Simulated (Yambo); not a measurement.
SnS in Yambo: convergence with bands in self energy

The system is SnS.

```xyz
2
Lattice="0.0000 2.9000 2.9000 2.9000 0.0000 2.9000 2.9000 2.9000 0.0000" Properties=species:S:1:pos:R:3 pbc="T T T"
Sn    2.9000    2.9000    2.9000
S     0.0000    0.0000    0.0000
```

Measurements of this composition are mostly on another form, of space group No. 62.

```yaml
Program: Yambo 5.3.0
Task: G0W0 quasiparticle levels
Functional: LDA
Potentials_or_basis: PseudoDojo 0.4.1 SR LDA standard
Cutoff: 980 eV
Density_cutoff: 3918 eV
k_mesh: 6 × 6 × 6
Occupations: fixed
Spin: no spin polarisation
k_mesh_of_the_self-consistent_run: 8 × 8 × 8
Form_of_the_LDA: PW92
Random_integration_of_the_Coulomb_term: yes
Direction_of_the_field_or_of_q_to_0: x + y + z
Broadening: 0.1 eV
States_corrected: Γ and the k points of the band edges
Frequency_dependence_of_W: plasmon pole
Terminator_of_the_band_sum_in_the_self-energy: none
Quasiparticle_equation: linearised (Newton)
Imaginary_frequency_of_the_plasmon-pole_fit: 27.2114 eV
Bands_in_the_response: 160
Bands_in_the_self-energy: 30
Cutoff_of_the_response_matrix: 6 Ry
Cutoff_of_exchange_and_Vxc: 72 Ry
Bands_corrected_first_last: "[9, 11]"
```

These are the settings of the first run; the series varies bands in self energy, with any setting tied to it.

Problem. The values tried are 30, 50, 90, 160, loosest first. From which on does the quasiparticle gap at the points computed stay within 0.05 eV of the tightest run that finished?

Solution. From 90 on.

```csv
bands in self energy,quasiparticle gap at the points computed (eV)
30,0.769
50,0.671
90,0.612
160,0.584
```

The tightest run that finished is the yardstick and may itself not be fully converged.

Caveat, for the tightest run too: the potentials hold a filled d shell without the s and p states of that shell, which can shift GW gaps by tenths of an eV, either way; this version prints the column dSc/dw multiplied by 27.2; the quasiparticle gap listed is the Kohn-Sham gap on the denser mesh of the self-consistent run plus the correction found on the GW mesh, so it differs from the gap in the log; spin-orbit coupling is left out, which moves the levels of the heavy elements.

Run times: 4 timed runs behind this (inputs of 2 atoms) took 27 s to 1.8 min of wall time each, on one thread of Arm Neoverse V1. The hosts were shared with other jobs, which can slow a run. The ground-state runs before Yambo's aren't counted.
